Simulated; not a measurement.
# Hf: what the functional changes, part 2 of 2

Aim: hold the geometry of Hf and change the functional (LDA, PBEsol, r²SCAN), with LAPW and PAW, to see how pressure and electronic structure move. Some runs scale the volume too.

Several functionals; a database cell (COD). Earlier steps stand in the parts before.

### Step 7. PBEsol, PAW, volume × 1.04

The input, input.yaml:

```yaml
crystal:
  lattice:
    - [0.0, 2.2492138765, 2.2492138765]
    - [2.2492138765, 0.0, 2.2492138765]
    - [2.2492138765, 2.2492138765, 0.0]
  atoms:
    - { symbol: Hf, position: [0.0, 0.0, 0.0] }
kpoints:
  mp_grid: { grid: [16, 16, 16] }
scf:
  occupations: { method: fermi_dirac, width: 0.03 }
hamiltonian:
  xc: pbesol
  pseudopotentials: { kind: paw }
output:
  forces: true
  stress: true
  eigenvalues: true
  efg: { contact_densities: true }
```

Started as:

```sh
> dft run input.yaml --threads 1 --pin off --max-ram 2048MiB --backend cpu --events-out ev --progress --plain --runs-dir out
```

The log of the run (excerpt; [...] marks lines left out):

```text
Hf: output.efg is read without spin–orbit coupling, which moves field gradients at and beside such atoms by some per cent and up to a factor of two; PAW files take it under magnetization.noncollinear and magnetization.spin_orbit
[...]
Pseudopotentials: kind: paw
Pseudopotential: Hf, paw, valence charge 26, recommended cutoff 420 eV (normal)
Functional definition: PBEsol
[...]
Crystal: 1 atoms, lattice volume = 22.757 Å³
Basis set: ecut = 420 eV, 459 PW (Γ), exchange–correlation on 48×48×48 points (8 copies of the dense FFT grid, shifted against one another)
Bands: 17, of which v1, the nominal top of the filled ones, is band 13 counted from 1 (12 counted from 0)
Symmetry: 48 space group operations
Space group: Fm-3m (ITA 225), of the structure as read, at distance tolerance 2.8e-5 Å
k-points: 145 of 4096
[...]
SCF converged after 7 iterations
Free energy (F): -15597.935558 eV
[...]
E sigma→0 (E₀):  -15597.932500 eV
Entropy (-TS):   -0.006117 eV (-6.117 meV/atom)
Fermi energy:    19.192905 eV
[...]
--- Forces (eV/Å), atoms counted from 1 ---
  atom   1  Hf    -0.00000000     0.00000000     0.00000000
[...]
--- Stress (GPa, compression-positive) ---
       -5.301432       0.000000       0.000000
        0.000000      -5.301432      -0.000000
        0.000000      -0.000000      -5.301432
  P = ⅓ Tr σ = -5.3014 GPa (-53.014 kbar)
--- PAW observables at the nuclei: V_zz in 10²¹ V/m², potentials from the cell's mean, atoms counted from 1 ---
  atom   1  Hf V_zz =    -0.000000   η = 0.0000   by run symmetry: forbidden
            electrostatic potential = -14183.075541 V   contact ρ = 7519141.298926 e/Å³
--- Band table (eV; the first three rows and the last of 145) ---
  k-point 0: bands = ["-42.5355", "-10.8211", "-10.8211", "-10.8211", "7.4928", "7.5104", "7.5104", "7.5104", "7.5808", "7.5808", "7.5808", "12.0445", "20.5659", "20.5659", "20.5659", "23.2880", "23.2880"]
[...]
```

Wall time 5.7 s (1 thread of Arm Neoverse V1, shared host); peak memory 0.38 GiB.

Read from it: pressure -5.30 GPa; no gap.

### Step 8. r²SCAN, LAPW

The input, input.yaml:

```yaml
crystal:
  lattice:
    - [0.0, 2.22, 2.22]
    - [2.22, 0.0, 2.22]
    - [2.22, 2.22, 0.0]
  atoms:
    - { symbol: Hf, position: [0.0, 0.0, 0.0] }
kpoints:
  mp_grid: { grid: [16, 16, 16] }
  band_path:
    path:
      - [0.0, 0.0, 0.0]
      - [0.5, 0.0, 0.5]
      - [0.625, 0.25, 0.625]
      - [0.375, 0.375, 0.75]
      - [0.0, 0.0, 0.0]
      - [0.5, 0.5, 0.5]
      - [0.5, 0.25, 0.75]
      - [0.5, 0.0, 0.5]
    npoints: 5
scf:
  occupations: { method: fermi_dirac, width: 0.03 }
hamiltonian:
  xc: r2scan
  pseudopotentials: { kind: all_electron, lapw: { basis_error: 0.00025 } }
output:
  forces: true
  stress: true
  eigenvalues: true
```

Started as:

```sh
> dft run input.yaml --threads 1 --pin off --max-ram 2048MiB --backend cpu --events-out ev --progress --plain --runs-dir out
```

The log of the run (excerpt; [...] marks lines left out):

```text
LAPW: plane waves up to 8.041 Å⁻¹, error target 2.5e-4 eV per atom; small_component_spin mean_spin; Hf in spheres of 1.570 Å, 36 of its electrons in bands, Dirac shells []
[...]
[... 2 set-up lines as earlier in the session ...]
Functional definition: r2SCAN
[...]
Crystal: 1 atoms, lattice volume = 21.882 Å³
Basis set: ecut = 246.3315028131543 eV, 181 PW (Γ), exchange–correlation at level 3
Bands: 22, of which v1, the nominal top of the filled ones, is band 18 counted from 1 (17 counted from 0)
[... 2 set-up lines as earlier in the session ...]
k-points: 145 of 4096
[...]
SCF iter   1: F=—  HF=-410294.545544 eV  |F-HF|=—  |Δ(HF+E_count)|=         —  Δρ=1.90e-2  dr2=5.68e-2  dr2_τ=3.31e-1  ethr=1.57e-4  ⟨swp⟩=2.9  Hψ=20348  notcnv=0
[...]
the basis was enlarged: its passes take 4.2 MiB over the memory plan, 1 of 1 planned eigensolver slots
[...]
SCF iter   9: F=-410294.588852 eV  HF=-410294.588852 eV  |F-HF|=2.39e-9  |Δ(HF+E_count)|=   3.34e-8  Δρ=4.75e-6  dr2=5.57e-9  dr2_τ=3.06e-8  ethr=1.42e-10  ⟨swp⟩=3.0  Hψ=9762  notcnv=0
[...]
NSCF: frozen V_eff on 36 k-points
SCF converged after 9 iterations
Free energy (F): -410294.588852 eV
[...]
E sigma→0 (E₀):  -410294.586300 eV
Entropy (-TS):   -0.005104 eV (-5.104 meV/atom)
Fermi energy:    20.415059 eV
[...]
--- Forces (eV/Å), atoms counted from 1 ---
  atom   1  Hf    -0.00000000     0.00000000    -0.00000000
[...]
--- Stress (GPa, compression-positive) ---
        2.803140      -0.000000      -0.000000
       -0.000000       2.803140      -0.000000
       -0.000000      -0.000000       2.803140
  P = ⅓ Tr σ = 2.8031 GPa (28.031 kbar)
--- Band table (eV; the first three rows and the last of 145) ---
[... band rows left out ...]
[...]
```

Run time: 30 s. Hardware: 1 thread of Arm Neoverse V1, shared host; peak memory 0.47 GiB.

Result: pressure 2.80 GPa; no gap.

### Step 9. r²SCAN, PAW

input.yaml: that of step 8 with these lines changed.

```diff
@@ -24,3 +24,3 @@
   xc: r2scan
-  pseudopotentials: { kind: all_electron, lapw: { basis_error: 0.00025 } }
+  pseudopotentials: { kind: paw }
 output:
@@ -29 +29,2 @@
   eigenvalues: true
+  efg: { contact_densities: true }
```

Started as:

```sh
> dft run input.yaml --threads 1 --pin off --max-ram 2048MiB --backend cpu --events-out ev --progress --plain --runs-dir out
```

The log of the run (excerpt; [...] marks lines left out):

```text
Hf: output.efg is read without spin–orbit coupling, which moves field gradients at and beside such atoms by some per cent and up to a factor of two; PAW files take it under magnetization.noncollinear and magnetization.spin_orbit
[...]
[... 1 set-up line as earlier in the session ...]
Pseudopotential: Hf, paw, valence charge 26, recommended cutoff 500 eV (meta_gga)
[... 1 set-up line as earlier in the session ...]
[...]
Crystal: 1 atoms, lattice volume = 21.882 Å³
Basis set: ecut = 500 eV, 537 PW (Γ), exchange–correlation on 96×96×96 points (64 copies of the dense FFT grid, shifted against one another)
Bands: 17, of which v1, the nominal top of the filled ones, is band 13 counted from 1 (12 counted from 0)
[... 2 set-up lines as earlier in the session ...]
k-points: 145 of 4096
[...]
SCF converged after 6 iterations
Free energy (F): -15732.972538 eV
[...]
E sigma→0 (E₀):  -15732.969988 eV
Entropy (-TS):   -0.005101 eV (-5.101 meV/atom)
Fermi energy:    20.099508 eV
[...]
--- Forces (eV/Å), atoms counted from 1 ---
  atom   1  Hf     0.00000000     0.00000000    -0.00000000
[...]
--- Stress (GPa, compression-positive) ---
        2.799362      -0.000000      -0.000000
        0.000000       2.799362       0.000000
       -0.000000      -0.000000       2.799362
  P = ⅓ Tr σ = 2.7994 GPa (27.994 kbar)
--- PAW observables at the nuclei: V_zz in 10²¹ V/m², potentials from the cell's mean, atoms counted from 1 ---
  atom   1  Hf V_zz =    +0.000000   η = 0.0000   by run symmetry: forbidden
            electrostatic potential = -14185.096340 V   contact ρ = 7525143.948572 e/Å³
--- Band table (eV; the first three rows and the last of 145) ---
  k-point 0: bands = ["-43.3049", "-10.8853", "-10.8853", "-10.8853", "8.2650", "8.2973", "8.2973", "8.2973", "8.3775", "8.3775", "8.3775", "12.4782", "21.6875", "21.6875", "21.6875", "24.7717", "24.7717"]
[...]
```

Run time: 11 s. Hardware: 1 thread of Arm Neoverse V1, shared host; peak memory 0.44 GiB.

Read from it: pressure 2.80 GPa; no gap.

### Step 10. r²SCAN, LAPW, volume × 0.96

The input, input.yaml:

```yaml
crystal:
  lattice:
    - [0.0, 2.189996322, 2.189996322]
    - [2.189996322, 0.0, 2.189996322]
    - [2.189996322, 2.189996322, 0.0]
  atoms:
    - { symbol: Hf, position: [0.0, 0.0, 0.0] }
kpoints:
  mp_grid: { grid: [16, 16, 16] }
scf:
  occupations: { method: fermi_dirac, width: 0.03 }
hamiltonian:
  xc: r2scan
  pseudopotentials: { kind: all_electron, lapw: { basis_error: 0.00025 } }
output:
  forces: true
  stress: true
  eigenvalues: true
```

Started as:

```sh
> dft run input.yaml --threads 1 --pin off --max-ram 2048MiB --backend cpu --events-out ev --progress --plain --runs-dir out
```

The log of the run (excerpt; [...] marks lines left out):

```text
LAPW: plane waves up to 8.183 Å⁻¹, error target 2.5e-4 eV per atom; small_component_spin mean_spin; Hf in spheres of 1.549 Å, 36 of its electrons in bands, Dirac shells []
[...]
[... 3 set-up lines as earlier in the session ...]
[...]
Crystal: 1 atoms, lattice volume = 21.007 Å³
Basis set: ecut = 255.1507017770224 eV, 181 PW (Γ), exchange–correlation at level 3
Bands: 22, of which v1, the nominal top of the filled ones, is band 18 counted from 1 (17 counted from 0)
[... 2 set-up lines as earlier in the session ...]
k-points: 145 of 4096
[...]
SCF iter   1: F=—  HF=-410294.514450 eV  |F-HF|=—  |Δ(HF+E_count)|=         —  Δρ=1.89e-2  dr2=5.28e-2  dr2_τ=3.67e-1  ethr=1.46e-4  ⟨swp⟩=2.9  Hψ=20397  notcnv=0
[...]
the basis was enlarged: its passes take 3.9 MiB over the memory plan, 1 of 1 planned eigensolver slots
[...]
SCF iter   9: F=-410294.561015 eV  HF=-410294.561015 eV  |F-HF|=1.16e-9  |Δ(HF+E_count)|=   2.26e-8  Δρ=4.49e-6  dr2=4.68e-9  dr2_τ=2.32e-8  ethr=1.17e-10  ⟨swp⟩=3.0  Hψ=9767  notcnv=0
[...]
SCF converged after 9 iterations
Free energy (F): -410294.561015 eV
[...]
E sigma→0 (E₀):  -410294.558430 eV
Entropy (-TS):   -0.005169 eV (-5.169 meV/atom)
Fermi energy:    21.357263 eV
[...]
--- Forces (eV/Å), atoms counted from 1 ---
  atom   1  Hf    -0.00000000     0.00000000     0.00000000
[...]
--- Stress (GPa, compression-positive) ---
        7.515625       0.000000      -0.000000
        0.000000       7.515625       0.000000
       -0.000000       0.000000       7.515625
  P = ⅓ Tr σ = 7.5156 GPa (75.156 kbar)
--- Band table (eV; the first three rows and the last of 145) ---
[... band rows left out ...]
[...]
```

It took 28 s on 1 thread of Arm Neoverse V1, shared host; peak memory 0.47 GiB.

Read from it: pressure 7.52 GPa; no gap.

### Step 11. r²SCAN, PAW, volume × 0.96

input.yaml: that of step 10 with these lines changed.

```diff
@@ -13,3 +13,3 @@
   xc: r2scan
-  pseudopotentials: { kind: all_electron, lapw: { basis_error: 0.00025 } }
+  pseudopotentials: { kind: paw }
 output:
@@ -18 +18,2 @@
   eigenvalues: true
+  efg: { contact_densities: true }
```

Started as:

```sh
> dft run input.yaml --threads 1 --pin off --max-ram 2048MiB --backend cpu --events-out ev --progress --plain --runs-dir out
```

The log of the run (excerpt; [...] marks lines left out):

```text
Hf: output.efg is read without spin–orbit coupling, which moves field gradients at and beside such atoms by some per cent and up to a factor of two; PAW files take it under magnetization.noncollinear and magnetization.spin_orbit
[...]
[... 3 set-up lines as earlier in the session ...]
[...]
Crystal: 1 atoms, lattice volume = 21.007 Å³
Basis set: ecut = 500 eV, 531 PW (Γ), exchange–correlation on 96×96×96 points (64 copies of the dense FFT grid, shifted against one another)
Bands: 17, of which v1, the nominal top of the filled ones, is band 13 counted from 1 (12 counted from 0)
[... 2 set-up lines as earlier in the session ...]
k-points: 145 of 4096
[...]
SCF converged after 6 iterations
Free energy (F): -15732.944709 eV
[...]
E sigma→0 (E₀):  -15732.942128 eV
Entropy (-TS):   -0.005163 eV (-5.163 meV/atom)
Fermi energy:    21.027434 eV
[...]
--- Forces (eV/Å), atoms counted from 1 ---
  atom   1  Hf     0.00000000     0.00000000    -0.00000000
[...]
--- Stress (GPa, compression-positive) ---
        7.513038       0.000000      -0.000000
        0.000000       7.513038       0.000000
       -0.000000       0.000000       7.513038
  P = ⅓ Tr σ = 7.5130 GPa (75.130 kbar)
--- PAW observables at the nuclei: V_zz in 10²¹ V/m², potentials from the cell's mean, atoms counted from 1 ---
  atom   1  Hf V_zz =    +0.000000   η = 0.0000   by run symmetry: forbidden
            electrostatic potential = -14186.154779 V   contact ρ = 7525152.886088 e/Å³
--- Band table (eV; the first three rows and the last of 145) ---
  k-point 0: bands = ["-42.2764", "-9.8146", "-9.8146", "-9.8146", "9.2958", "9.3353", "9.3353", "9.3353", "9.4251", "9.4251", "9.4251", "13.2722", "22.6278", "22.6278", "22.6278", "25.8628", "25.8628"]
[...]
```

Wall time 9.1 s (1 thread of Arm Neoverse V1, shared host); peak memory 0.43 GiB.

Read from it: pressure 7.51 GPa; no gap.

### Step 12. Functionals side by side

| run | pressure (GPa) | SCF cycles, all passes |
| --- | --- | --- |
| LDA, LAPW | -5.74 | 8 |
| LDA, PAW | -5.78 | 6 |
| PBEsol, LAPW | -1.60 | 8 |
| PBEsol, PAW | -1.62 | 6 |
| PBEsol, LAPW, volume × 1.04 | -5.28 | 8 |
| PBEsol, PAW, volume × 1.04 | -5.30 | 7 |
| r²SCAN, LAPW | 2.80 | 9 |
| r²SCAN, PAW | 2.80 | 6 |
| r²SCAN, LAPW, volume × 0.96 | 7.52 | 9 |
| r²SCAN, PAW, volume × 0.96 | 7.51 | 6 |

### Step 13. Results

This closing draws on all 2 parts.

```
                             quantity      value
                 pressure, LDA (LAPW)  -5.74 GPa
              pressure, PBEsol (LAPW)  -1.60 GPa
              pressure, r²SCAN (LAPW)   2.80 GPa
pressure, PBEsol, LAPW, volume × 1.04  -5.28 GPa
pressure, r²SCAN, LAPW, volume × 0.96   7.52 GPa
```

In words: At the same cell the pressure rises in the order LDA (-5.7 GPa) < PBEsol (-1.6 GPa) < r²SCAN (2.8 GPa) (LAPW): the lower it is, the smaller the cell that the functional wants. A straight line through the two PBEsol volumes puts zero pressure near 21.50 Å³/atom. A straight line through the two r²SCAN volumes puts zero pressure near 22.40 Å³/atom. Over the pairs set side by side here (LDA, PBEsol, PBEsol, r²SCAN, r²SCAN), PAW stays within 0.03 GPa of LAPW. Spin-orbit coupling is left out, though the cell holds Hf; in elements this heavy it can shift bands and gaps by tenths of an eV.
